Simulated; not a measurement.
# Sn: one crystal by all-electron and frozen-core methods

Does the method matter for Sn? The same cell, functional and mesh are run with full-potential LAPW, frozen-core PAW and datasets made for this crystal.

Computed with an electronic-structure code (DFT r²SCAN, scalar-relativistic, unless a step's input says otherwise).

## 1. Starting point

The structure is tetragonal, space group I4_1/amd (No. 141). Conventional cell: a = 5.880 Å, b = 5.880 Å, c = 3.199 Å, α = 90.00°, β = 90.00°, γ = 90.00°. Sn (site symmetry -4m2) has 6 Sn at 3.05 to 3.20 Å as nearest neighbours.

Structure file:

```xyz
2
Lattice="-2.9401 2.9401 1.5993 2.9401 -2.9401 1.5993 2.9401 2.9401 -1.5993" Properties=species:S:1:pos:R:3 pbc="T T T"
Sn    0.0000    2.9401    0.7997
Sn    0.0000    0.0000    0.0000
```

Structure from a Materials Project entry, not relaxed further.

Atoms are numbered in the order of the input: Sn1, Sn2.

## 2. Full-potential LAPW

File input.yaml:

```yaml
crystal:
  lattice:
    - [-2.9401404553, 2.9401404553, 1.5993019889]
    - [2.9401404553, -2.9401404553, 1.5993019889]
    - [2.9401404553, 2.9401404553, -1.5993019889]
  atoms:
    - { symbol: Sn, position: [0.75, 0.25, 0.5] }
    - { symbol: Sn, position: [0.0, 0.0, 0.0] }
kpoints:
  mp_grid: { grid: [12, 12, 12] }
  band_path:
    path:
      - [0.0, 0.0, 0.0]
      - [0.0, 0.0, 0.5]
      - [-0.5, 0.5, 0.5]
      - [0.0, 0.0, 0.0]
      - [0.3239715651, 0.3239715651, -0.3239715651]
      - [-0.3239715651, 0.6760284349, 0.3239715651]
      - [-0.5, 0.5, 0.5]
      - [0.0, 0.0, 0.5]
      - [0.25, 0.25, 0.25]
    npoints: 8
scf:
  occupations: { method: fermi_dirac, width: 0.05 }
hamiltonian:
  xc: r2scan
  pseudopotentials: { kind: all_electron, lapw: { basis_error: 0.00025 } }
output:
  forces: true
  stress: true
  eigenvalues: true
  fatbands: true
  populations: true
  dos: { projected: true, de: 0.2, e_range: [-14, 8] }
```

Launch:

```console
> dft run input.yaml --threads 1 --pin off --max-ram 2048MiB --backend cpu --events-out ev --progress --plain --runs-dir out
```

## 3. Frozen-core PAW

input.yaml, as its differences from that of step 2:

```diff
@@ -26,3 +26,3 @@
   xc: r2scan
-  pseudopotentials: { kind: all_electron, lapw: { basis_error: 0.00025 } }
+  pseudopotentials: { kind: paw }
 output:
@@ -31,4 +31,5 @@
   eigenvalues: true
-  fatbands: true
+  efg: { contact_densities: true }
   populations: true
+  bader: true
   dos: { projected: true, de: 0.2, e_range: [-14, 8] }
```

## 4. Datasets made for this crystal

input.yaml, as its differences from that of step 3:

```diff
@@ -26,3 +26,3 @@
   xc: r2scan
-  pseudopotentials: { kind: paw }
+  pseudopotentials: { kind: all_electron, datasets: crystal }
 output:
@@ -32,4 +32 @@
   efg: { contact_densities: true }
-  populations: true
-  bader: true
-  dos: { projected: true, de: 0.2, e_range: [-14, 8] }
```

(Steps that only read results are left out.)

**Question.** What will these runs give? Wanted: pressure; gap; Bader charges.

As calculated:

| quantity | value |
| --- | --- |
| pressure | LAPW -0.14, PAW -0.16, crystal datasets -0.15 GPa |
| gap (LAPW) | none |
| Bader charges (PAW) | Sn1 +0.00 e |

What this shows: The pressure is within half a GPa of zero, so the volume is close to equilibrium at this level. There is no gap at this level; the crystal is a metal here. Within 0.3 eV of the Fermi level the largest projected share is Sn 5p (84 %). The projection holds only the free atom's occupied shells (Sn 5s, Sn 5p in this range). The field gradient at Sn1, the largest by crystal datasets, is 4.08 by PAW and 4.39 by crystal datasets (10²¹ V/m²); frozen cores can miss part of the core's response. Spin–orbit coupling is left out, which moves gradients at and beside heavy atoms by some per cent and at worst by a factor of two. PAW lies -0.02 GPa from LAPW in pressure. The price, with the outputs that each input asks for: 88 s for LAPW against 41 s for PAW, about 2.1 to one.

Time and hardware: 3 timed runs behind this (inputs of 2 atoms) took 41 to 88 s of wall time each, on one thread (processor not recorded). The program was a development build.
